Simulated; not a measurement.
**Several inputs for Li2SnH10O8**

Cell: a refined structure from the COD, its atoms then relaxed with PBE in this cell.

Space group P2_1/c (No. 14); a = 6.1028, b = 10.4708, c = 6.0003 Å, β = 118.25°.

```
site  Wyckoff  site symmetry       x       y       z
  Li       4e              1  0.8261  0.5649  0.1563
  Sn       2b             -1  0.5000  0.5000  0.5000
  H7       4e              1  0.4307  0.6233  0.1096
 H11       4e              1  0.3469  0.2914  0.2124
 H15       4e              1  0.1975  0.6960  0.3698
 H19       4e              1  0.8565  0.3746  0.3490
 H23       4e              1  0.0222  0.3681  0.1953
 O27       4e              1  0.5874  0.6168  0.2708
 O31       4e              1  0.2838  0.3803  0.1905
 O35       4e              1  0.1731  0.6056  0.3997
 O39       4e              1  0.8479  0.3697  0.1764
```

One atom of each set is listed.

Reference run. Method: Kohn–Sham DFT, PBE, plane waves and PAW, scalar-relativistic, 420 eV cutoff, Γ-centred 4×2×4 k-points, Fermi–Dirac smearing 0.02 eV.

It gives V_zz (10²¹ V/m²) O31 9.96 (η 0.75), Sn -3.82 (η 0.94), H15 3.40 (η 0.05), among others. Each of these runs changes the input as listed (caps on SCF iterations aside):

A. scf.occupations.method: fermi_dirac → gaussian; scf.occupations.width: 0.02 → 0.1; hamiltonian.pseudopotentials: {kind: paw} → {kind: paw, source: dft}
B. scf.algorithm: not typed → direct_min; scf.occupations.width: 0.02 → 0.005

Problem. Which of these changes matter for the gradients?

Solution. 

```csv
run,O31 V_zz (η),Sn V_zz (η),H15 V_zz (η),"largest change of a gradient tensor, all atoms",note
A,9.81 (0.75),-3.96 (0.89),3.25 (0.05),0.16,converged; another set of PAW files; cutoff taken 930 eV
B,9.96 (0.75),-3.82 (0.94),3.40 (0.05),0.00,converged
```

Run A moves them most, on O31 (V_zz from 9.96 to 9.81); against its own size the tensor moves most on H23 among sites above 0.3 (by 0.13, V_zz from 2.37 to 2.24).

In run A the shift comes from hamiltonian.pseudopotentials: the other keys steer the path to self-consistency or leave the density as it is (the gap is far wider than the smearing).

On the reference run: Without spin–orbit coupling (the program notes it for Sn) the gradients can shift by some per cent, and by up to a factor of two, as the program warns. With these PAW files V_zz is typically within 2 to 3 % of all-electron values, but misses above 10 % occur on Li. The lattice is static: at room temperature water may turn and average the couplings of its hydrogen.

Timing: 3 timed runs behind this (inputs of 42 atoms) took 39 to 65 s of wall time each, on 4 threads of Intel Xeon 6975P-C (Granite Rapids). Launch command: `dft run input.yaml --threads 4 --pin off --max-ram 8192MiB --backend cpu --events-out ev --progress --plain --runs-dir out`. The hosts were shared, so the times are rough. The program was a development build.
